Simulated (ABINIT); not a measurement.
# Pb (Fm-3m) in ABINIT: notebook

The runs below take Pb through equation of state, with revPBE, HCTH407.

Program: ABINIT 10.8.3 (patched build). These are calculated values, not measurements. Logs are shortened: lines on timing, memory, paths and dates and some standing lists are left out, and cuts for length are marked. The log counts tension as positive stress, the text compression.

### 1 The structure

The structure is cubic, space group Fm-3m (No. 225). Conventional cell: a = 4.950 Å, b = 4.950 Å, c = 4.950 Å, α = 90.00°, β = 90.00°, γ = 90.00°. Around Pb (site symmetry m-3m) lie 12 Pb at 3.50 Å.

### 2 Equation of state, revPBE

Input file run.abi:

```
# Datasets: one volume each
ndtset 7
getwfk -1
scalecart1 3*0.9795861087
scalecart2 3*0.9864848297
scalecart3 3*0.9932883884
scalecart4 3*1.0000000000
scalecart5 3*1.0066227096
scalecart6 3*1.0131594038
scalecart7 3*1.0196128224

# Pseudopotentials
pp_dirpath "./"
pseudos "Pb.GGA_PBE-JTH.xml"

# Structure
acell 3*1.0 Angstrom
rprim
     0.0000000000     2.4750200000     2.4750200000
     2.4750200000     0.0000000000     2.4750200000
     2.4750200000     2.4750200000     0.0000000000
ntypat 1
znucl 82
natom 1
typat 1
xred
     0.0000000000     0.0000000000     0.0000000000

# Plane-wave basis
ecut 462.593566 eV
pawecutdg 34.0

# k points
kptopt 1
ngkpt 9 9 9
nshiftk 1
shiftk 0.0 0.0 0.0

# Exchange and correlation
ixc 14

# Bands and occupations
nband 11
occopt 3
tsmear 0.05 eV

# SCF cycle
nstep 100
tolvrs 1.0e-9

# Output
iomode 3
prtwf 1
prtden 0
prteig 0
prtebands 0
enunit 1
```

Potentials or basis: JTH PAW PBE v2.0.

Launch:

```console
$ abinit run.abi > log 2>&1
```

run.abo:

```text
.Version 10.8.3 of ABINIT
 DATASET    1 : space group Fm -3 m (#225); Bravais cF (face-center cubic)
================================================================================
 Values of the parameters that define the memory need for DATASET  1.
     intxc =       0    ionmov =       0      iscf =      17    lmnmax =      18
     lnmax =       6     mgfft =      27  mpssoang =       3    mqgrid =    3001
     natom =       1  nloc_mem =       2    nspden =       1   nspinor =       1
    nsppol =       1      nsym =      48    n1xccc =       1    ntypat =       1
    occopt =       3   xclevel =       2
       mpw =         652          nfft =       19683          nkpt =          35
 PAW method is used; the additional fine FFT grid is defined by:
   mgfftf=        36    nfftf =     46656
================================================================================
================================================================================
[... 71 lines left out ...]
 DATASET    7 : space group Fm -3 m (#225); Bravais cF (face-center cubic)
================================================================================
 Values of the parameters that define the memory need for DATASET  7.
     intxc =       0    ionmov =       0      iscf =      17    lmnmax =      18
     lnmax =       6     mgfft =      27  mpssoang =       3    mqgrid =    3001
     natom =       1  nloc_mem =       2    nspden =       1   nspinor =       1
    nsppol =       1      nsym =      48    n1xccc =       1    ntypat =       1
    occopt =       3   xclevel =       2
       mpw =         745          nfft =       19683          nkpt =          35
 PAW method is used; the additional fine FFT grid is defined by:
   mgfftf=        36    nfftf =     46656
================================================================================
================================================================================

--------------------------------------------------------------------------------
------------- Echo of variables that govern the present computation ------------
--------------------------------------------------------------------------------
 -outvars: echo values of preprocessed input variables --------
            acell      1.8897261259E+00  1.8897261259E+00  1.8897261259E+00 Bohr
              amu      2.07200000E+02
             ecut      1.70000000E+01 Hartree
           enunit           1
           getwfk          -1
              ixc          14
           jdtset        1    2    3    4    5    6    7
         kptrlatt        9    0    0      0    9    0      0    0    9
          kptrlen1     5.83146543E+01
          kptrlen2     5.87253344E+01
          kptrlen3     5.91303495E+01
          kptrlen4     5.95298910E+01
          kptrlen5     5.99241402E+01
          kptrlen6     6.03132689E+01
          kptrlen7     6.06974402E+01
            natom           1
            nband          11
           ndtset           7
            ngfft          27      27      27
          ngfftdg          36      36      36
[... 33 lines left out ...]
           tsmear      1.83746611E-03 Hartree
            typat      1
           useylm           1
            znucl       82.00000

================================================================================

 chkinp: Checking input parameters for consistency, jdtset=   1.

 chkinp: Checking input parameters for consistency, jdtset=   2.
[... 40 lines left out ...]
 getcut: wavevector=  0.0000  0.0000  0.0000  ngfft=  36  36  36
         ecut(hartree)=     34.000   => boxcut(ratio)=   2.11672

--- Pseudopotential description ------------------------------------------------
- pspini: atom type   1  psp file is ./Pb.GGA_PBE-JTH.xml
 Pseudopotential format is: paw10
 basis_size (lnmax)=  6 (lmn_size= 18), orbitals=   0   0   1   1   2   2
 Spheres core radius: rc_sph= 2.40264019
 Shapefunction is BESSEL type: shapef(r,l)=aa(1,l)*jl(q(1,l)*r)+aa(2,l)*jl(q(2,l)*r)
 Radius for shape functions =  2.00872932
 Compensation charge density is not taken into account in XC energy/potential

   3.29629720E+02                                ecore*ucvol(ha*bohr**3)
--------------------------------------------------------------------------------

================================================================================

--- !BeginCycle
iteration_state: {dtset: 1, }
solver: {iscf: 17, nstep: 100, nline: 4, wfoptalg: 10, }
tolerances: {tolvrs: 1.00E-09, }
...
[... 1153 lines left out ...]
-Cartesian components of stress tensor (GPa)         [Pressure= -1.1773E+00 GPa]
- sigma(1 1)=  1.17725516E+00  sigma(3 2)=  0.00000000E+00
- sigma(2 2)=  1.17725516E+00  sigma(3 1)=  0.00000000E+00
- sigma(3 3)=  1.17725516E+00  sigma(2 1)=  0.00000000E+00

== END DATASET(S) ==============================================================
================================================================================

 -outvars: echo values of variables after computation  --------
            acell      1.8897261259E+00  1.8897261259E+00  1.8897261259E+00 Bohr
           etotal1    -6.1150319132E+01
           etotal2    -6.1151281505E+01
           etotal3    -6.1151983132E+01
           etotal4    -6.1152551498E+01
           etotal5    -6.1152968565E+01
           etotal6    -6.1153226154E+01
           etotal7    -6.1153391561E+01
            fcart1    -0.0000000000E+00 -0.0000000000E+00 -0.0000000000E+00
            fcart2    -0.0000000000E+00 -0.0000000000E+00 -0.0000000000E+00
            fcart3    -0.0000000000E+00 -0.0000000000E+00 -0.0000000000E+00
            fcart4    -0.0000000000E+00 -0.0000000000E+00 -0.0000000000E+00
            fcart5    -0.0000000000E+00 -0.0000000000E+00 -0.0000000000E+00
            fcart6    -0.0000000000E+00 -0.0000000000E+00 -0.0000000000E+00
            fcart7    -0.0000000000E+00 -0.0000000000E+00 -0.0000000000E+00
            rprim1     0.0000000000E+00  2.4244952108E+00  2.4244952108E+00
                       2.4244952108E+00  0.0000000000E+00  2.4244952108E+00
                       2.4244952108E+00  2.4244952108E+00  0.0000000000E+00
[... 17 lines left out ...]
                       2.5235621277E+00  2.5235621277E+00  0.0000000000E+00
           strten1    -1.7465509260E-04 -1.7465509260E-04 -1.7465509260E-04
                       0.0000000000E+00  0.0000000000E+00  0.0000000000E+00
           strten2    -1.2761256555E-04 -1.2761256555E-04 -1.2761256555E-04
                       0.0000000000E+00  0.0000000000E+00  0.0000000000E+00
           strten3    -8.5444394639E-05 -8.5444394639E-05 -8.5444394639E-05
                       0.0000000000E+00  0.0000000000E+00  0.0000000000E+00
           strten4    -4.8125391622E-05 -4.8125391622E-05 -4.8125391622E-05
                       0.0000000000E+00  0.0000000000E+00  0.0000000000E+00
           strten5    -1.5239109246E-05 -1.5239109246E-05 -1.5239109246E-05
                       0.0000000000E+00  0.0000000000E+00  0.0000000000E+00
           strten6     1.3999345059E-05  1.3999345059E-05  1.3999345059E-05
                       0.0000000000E+00  0.0000000000E+00  0.0000000000E+00
           strten7     4.0014089733E-05  4.0014089733E-05  4.0014089733E-05
                       0.0000000000E+00  0.0000000000E+00  0.0000000000E+00
 Calculation completed.
```

It took 55 s on 1 thread of Arm Neoverse V1, shared host; peak memory 0.13 GiB.

What came out:

| Quantity | Value |
| --- | --- |
| Equilibrium volume | 32.95 Å³/atom (rough: see the caveat) |
| Bulk modulus | 29 GPa (rough) |

Energy against volume, from the lowest point:
```
volume (Å³/atom)  energy (meV/atom)
          28.503              83.61
          29.110              57.42
          29.716              38.33
          30.323              22.86
          30.929              11.51
          31.535               4.50
          32.142               0.00
```

Caveat: the cutoff is too short for stress, so the log's stress isn't used; pressures at fixed basis lie under the slope of the energies; the fit is doubtful: noisy points or a state that changes with volume; the minimum lies near or beyond the end of the volumes run; the PAW data sets were made with another functional, which shifts forces and pressure a little. Spin-orbit coupling is left out, which matters for the levels of Pb.

### 3 Equation of state, HCTH407

run.abi, as its differences from that of step 2:

```diff
@@ -1,2 +1 @@
-# Datasets: one volume each
 ndtset 7
@@ -11,3 +10,2 @@
 
-# Pseudopotentials
 pp_dirpath "./"
@@ -15,3 +13,2 @@
 
-# Structure
 acell 3*1.0 Angstrom
@@ -28,3 +25,2 @@
 
-# Plane-wave basis
 ecut 462.593566 eV
@@ -32,3 +28,2 @@
 
-# k points
 kptopt 1
@@ -38,6 +33,4 @@
 
-# Exchange and correlation
-ixc 14
+ixc 27
 
-# Bands and occupations
 nband 11
@@ -46,3 +39,2 @@
 
-# SCF cycle
 nstep 100
@@ -50,3 +42,2 @@
 
-# Output
 iomode 3
```

Potentials or basis: JTH PAW PBE v2.0.

Launch:

```console
$ abinit run.abi > log 2>&1
```

run.abo:

```text
.Version 10.8.3 of ABINIT
 DATASET    1 : space group Fm -3 m (#225); Bravais cF (face-center cubic)
================================================================================
 Values of the parameters that define the memory need for DATASET  1.
     intxc =       0    ionmov =       0      iscf =       7    lmnmax =      18
     lnmax =       6     mgfft =      27  mpssoang =       3    mqgrid =    3001
     natom =       1  nloc_mem =       2    nspden =       1   nspinor =       1
    nsppol =       1      nsym =      48    n1xccc =       1    ntypat =       1
    occopt =       3   xclevel =       2
       mpw =         652          nfft =       19683          nkpt =          35
 PAW method is used; the additional fine FFT grid is defined by:
   mgfftf=        36    nfftf =     46656
================================================================================
================================================================================
[... 71 lines left out ...]
 DATASET    7 : space group Fm -3 m (#225); Bravais cF (face-center cubic)
================================================================================
 Values of the parameters that define the memory need for DATASET  7.
     intxc =       0    ionmov =       0      iscf =       7    lmnmax =      18
     lnmax =       6     mgfft =      27  mpssoang =       3    mqgrid =    3001
     natom =       1  nloc_mem =       2    nspden =       1   nspinor =       1
    nsppol =       1      nsym =      48    n1xccc =       1    ntypat =       1
    occopt =       3   xclevel =       2
       mpw =         745          nfft =       19683          nkpt =          35
 PAW method is used; the additional fine FFT grid is defined by:
   mgfftf=        36    nfftf =     46656
================================================================================
================================================================================

--------------------------------------------------------------------------------
------------- Echo of variables that govern the present computation ------------
--------------------------------------------------------------------------------
 -outvars: echo values of preprocessed input variables --------
            acell      1.8897261259E+00  1.8897261259E+00  1.8897261259E+00 Bohr
              amu      2.07200000E+02
             ecut      1.70000000E+01 Hartree
           enunit           1
           getwfk          -1
             iscf           7
              ixc          27
           jdtset        1    2    3    4    5    6    7
         kptrlatt        9    0    0      0    9    0      0    0    9
          kptrlen1     5.83146543E+01
          kptrlen2     5.87253344E+01
          kptrlen3     5.91303495E+01
          kptrlen4     5.95298910E+01
          kptrlen5     5.99241402E+01
          kptrlen6     6.03132689E+01
          kptrlen7     6.06974402E+01
            natom           1
            nband          11
           ndtset           7
            ngfft          27      27      27
          ngfftdg          36      36      36
             nkpt          35
            nstep         100
             nsym          48
           ntypat           1
           occopt           3
        pawecutdg      3.40000000E+01 Hartree
         pawxcdev           0
           prtden           0
        prtebands           0
           prteig           0
            rprim1     0.0000000000E+00  2.4244952108E+00  2.4244952108E+00
                       2.4244952108E+00  0.0000000000E+00  2.4244952108E+00
                       2.4244952108E+00  2.4244952108E+00  0.0000000000E+00
            rprim2     0.0000000000E+00  2.4415696832E+00  2.4415696832E+00
                       2.4415696832E+00  0.0000000000E+00  2.4415696832E+00
                       2.4415696832E+00  2.4415696832E+00  0.0000000000E+00
            rprim3     0.0000000000E+00  2.4584086271E+00  2.4584086271E+00
                       2.4584086271E+00  0.0000000000E+00  2.4584086271E+00
                       2.4584086271E+00  2.4584086271E+00  0.0000000000E+00
            rprim4     0.0000000000E+00  2.4750200000E+00  2.4750200000E+00
                       2.4750200000E+00  0.0000000000E+00  2.4750200000E+00
                       2.4750200000E+00  2.4750200000E+00  0.0000000000E+00
            rprim5     0.0000000000E+00  2.4914113387E+00  2.4914113387E+00
                       2.4914113387E+00  0.0000000000E+00  2.4914113387E+00
                       2.4914113387E+00  2.4914113387E+00  0.0000000000E+00
            rprim6     0.0000000000E+00  2.5075897876E+00  2.5075897876E+00
                       2.5075897876E+00  0.0000000000E+00  2.5075897876E+00
                       2.5075897876E+00  2.5075897876E+00  0.0000000000E+00
            rprim7     0.0000000000E+00  2.5235621277E+00  2.5235621277E+00
                       2.5235621277E+00  0.0000000000E+00  2.5235621277E+00
                       2.5235621277E+00  2.5235621277E+00  0.0000000000E+00
          spgroup         225
           tolvrs      1.00000000E-09
           tsmear      1.83746611E-03 Hartree
            typat      1
           useylm           1
            znucl       82.00000

================================================================================

 chkinp: Checking input parameters for consistency, jdtset=   1.

 chkinp: Checking input parameters for consistency, jdtset=   2.
[... 40 lines left out ...]
 getcut: wavevector=  0.0000  0.0000  0.0000  ngfft=  36  36  36
         ecut(hartree)=     34.000   => boxcut(ratio)=   2.11672

--- Pseudopotential description ------------------------------------------------
- pspini: atom type   1  psp file is ./Pb.GGA_PBE-JTH.xml
 Pseudopotential format is: paw10
 basis_size (lnmax)=  6 (lmn_size= 18), orbitals=   0   0   1   1   2   2
 Spheres core radius: rc_sph= 2.40264019
 Shapefunction is BESSEL type: shapef(r,l)=aa(1,l)*jl(q(1,l)*r)+aa(2,l)*jl(q(2,l)*r)
 Radius for shape functions =  2.00872932
 Compensation charge density is not taken into account in XC energy/potential

   3.29629720E+02                                ecore*ucvol(ha*bohr**3)
--------------------------------------------------------------------------------

================================================================================

--- !BeginCycle
iteration_state: {dtset: 1, }
solver: {iscf: 7, nstep: 100, nline: 4, wfoptalg: 10, }
tolerances: {tolvrs: 1.00E-09, }
...
[... 1197 lines left out ...]
-Cartesian components of stress tensor (GPa)         [Pressure= -9.6968E-01 GPa]
- sigma(1 1)=  9.69675994E-01  sigma(3 2)=  0.00000000E+00
- sigma(2 2)=  9.69675994E-01  sigma(3 1)=  0.00000000E+00
- sigma(3 3)=  9.69675994E-01  sigma(2 1)=  0.00000000E+00

== END DATASET(S) ==============================================================
================================================================================

 -outvars: echo values of variables after computation  --------
            acell      1.8897261259E+00  1.8897261259E+00  1.8897261259E+00 Bohr
           etotal1    -6.1759121238E+01
           etotal2    -6.1760106644E+01
           etotal3    -6.1760834543E+01
           etotal4    -6.1761454400E+01
           etotal5    -6.1761940493E+01
           etotal6    -6.1762274015E+01
           etotal7    -6.1762533259E+01
            fcart1    -0.0000000000E+00 -0.0000000000E+00 -0.0000000000E+00
            fcart2    -0.0000000000E+00 -0.0000000000E+00 -0.0000000000E+00
            fcart3    -0.0000000000E+00 -0.0000000000E+00 -0.0000000000E+00
            fcart4    -0.0000000000E+00 -0.0000000000E+00 -0.0000000000E+00
            fcart5    -0.0000000000E+00 -0.0000000000E+00 -0.0000000000E+00
            fcart6    -0.0000000000E+00 -0.0000000000E+00 -0.0000000000E+00
            fcart7    -0.0000000000E+00 -0.0000000000E+00 -0.0000000000E+00
            rprim1     0.0000000000E+00  2.4244952108E+00  2.4244952108E+00
                       2.4244952108E+00  0.0000000000E+00  2.4244952108E+00
                       2.4244952108E+00  2.4244952108E+00  0.0000000000E+00
[... 17 lines left out ...]
                       2.5235621277E+00  2.5235621277E+00  0.0000000000E+00
           strten1    -1.5942311973E-04 -1.5942311973E-04 -1.5942311973E-04
                       0.0000000000E+00  0.0000000000E+00  0.0000000000E+00
           strten2    -1.1691250396E-04 -1.1691250396E-04 -1.1691250396E-04
                       0.0000000000E+00  0.0000000000E+00  0.0000000000E+00
           strten3    -7.9050425457E-05 -7.9050425457E-05 -7.9050425457E-05
                       0.0000000000E+00  0.0000000000E+00  0.0000000000E+00
           strten4    -4.6126627357E-05 -4.6126627357E-05 -4.6126627357E-05
                       0.0000000000E+00  0.0000000000E+00  0.0000000000E+00
           strten5    -1.7106259303E-05 -1.7106259303E-05 -1.7106259303E-05
                       0.0000000000E+00  0.0000000000E+00  0.0000000000E+00
           strten6     9.1267619661E-06  9.1267619661E-06  9.1267619661E-06
                       0.0000000000E+00  0.0000000000E+00  0.0000000000E+00
           strten7     3.2958617138E-05  3.2958617138E-05  3.2958617138E-05
                       0.0000000000E+00  0.0000000000E+00  0.0000000000E+00
 Calculation completed.
```

Wall time 94 s (1 thread of Arm Neoverse V1, shared host); peak memory 0.13 GiB.

What came out:

- Equilibrium volume: 34.41 Å³/atom (rough: see the caveat)
- Bulk modulus: 15.1 GPa (rough)

Energy against volume, from the lowest point:
| volume (Å³/atom) | energy (meV/atom) |
| --- | --- |
| 28.503 | 92.85 |
| 29.110 | 66.03 |
| 29.716 | 46.22 |
| 30.323 | 29.36 |
| 30.929 | 16.13 |
| 31.535 | 7.05 |
| 32.142 | 0.00 |

Caveat: the cutoff is too short for stress, so the log's stress isn't used; pressures at fixed basis lie under the slope of the energies; the fit is doubtful: noisy points or a state that changes with volume; the minimum lies near or beyond the end of the volumes run; the PAW data sets were made with another functional, which shifts forces and pressure a little. Spin-orbit coupling is left out, which matters for the levels of Pb.
